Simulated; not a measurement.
**GaP: the cell at several levels of theory**

One table from this session's results is given with a row withheld; the runs are named, their logs left out.

The runs shown are made with an electronic-structure code. PAW datasets, plane waves, zero pressure. Spin-unpolarised throughout; all numbers are computed.

## The cell

It is hexagonal, P6_3mc (No. 186); conventional cell a = 3.842 Å, c = 6.333 Å, 20.24 Å³ an atom. Ga has 4 P at 2.36–2.37 Å; P has 4 Ga at 2.36–2.37 Å.

As a file:

```xyz
4
Lattice="3.8417 0.0000 0.0000 -1.9209 3.3270 0.0000 0.0000 0.0000 6.3329" Properties=species:S:1:pos:R:3 pbc="T T T"
Ga    1.9209    1.1090    3.1668
Ga    0.0000    2.2180    0.0003
P     1.9209    1.1090    5.5346
P     0.0000    2.2180    2.3682
```

The first run:

input.yaml

```yaml
crystal:
  lattice:
    - [3.8417188846, 0.0, 0.0]
    - [-1.9208594423, 3.3270261483, 0.0]
    - [0.0, 0.0, 6.33293273]
  atoms:
    - { symbol: Ga, position: [0.66666667, 0.33333333, 0.50005449] }
    - { symbol: Ga, position: [0.33333333, 0.66666667, 5.449e-05] }
    - { symbol: P, position: [0.66666667, 0.33333333, 0.87394551] }
    - { symbol: P, position: [0.33333333, 0.66666667, 0.37394551] }
kpoints:
  mp_grid: { grid: [12, 12, 4] }
hamiltonian:
  xc: pbe
scf:
  occupations: { method: fermi_dirac, width: 0.02 }
relax:
  f_tol: 0.005
  cell: {}
output:
  write_density: true
  write_potential: true
  elf: true
  volumetric_format: npy
```

Command:

```
> dft run input.yaml --threads 4 --pin off --max-ram 9216MiB --backend cpu --events-out ev --progress --plain --runs-dir out
```

Among the steps run: Relaxing with PBE; Relaxing with r2SCAN; Relaxation with PBEsol; Relaxing with LDA; Relaxation with HSE06.

One of the session's tables, all rows but one given; the rest of the session is left out.

```
 level  a (Å)  c (Å)  volume (Å³/atom)
   PBE  3.881  6.394            20.852
r2SCAN  3.842  6.337            20.253
PBEsol  3.833  6.318            20.097
   LDA      ?      ?                 ?
 HSE06  3.854  6.346            20.410
```

**Question.** Estimate the row for LDA.

As computed: a (Å): 3.799; c (Å): 6.266; volume (Å³/atom): 19.578. In the column «a (Å)» it is the lowest.

The first relaxation changed the volume by +3.0 % from the start. The volume runs from LDA (least) to PBE (most), a spread of 6.5 %, or 2.1 % in length if all axes shared it alike. The meshes differ: PBE 12×12×4, r2SCAN 12×12×4, PBEsol 12×12×4, LDA 12×12×4, HSE06 6×6×4.

Wall-clock times with 4 atoms in the input: PBE relaxation, 4.8 s; LDA relaxation, 4.9 s; PBEsol relaxation, 5.5 s; r2SCAN relaxation, 11 s; HSE06 relaxation, 63 s. They ran on 4 threads of AMD EPYC 9R45 (Zen 5). Each time covers all that its run computed. The hosts were shared with other jobs. The program was a development build.
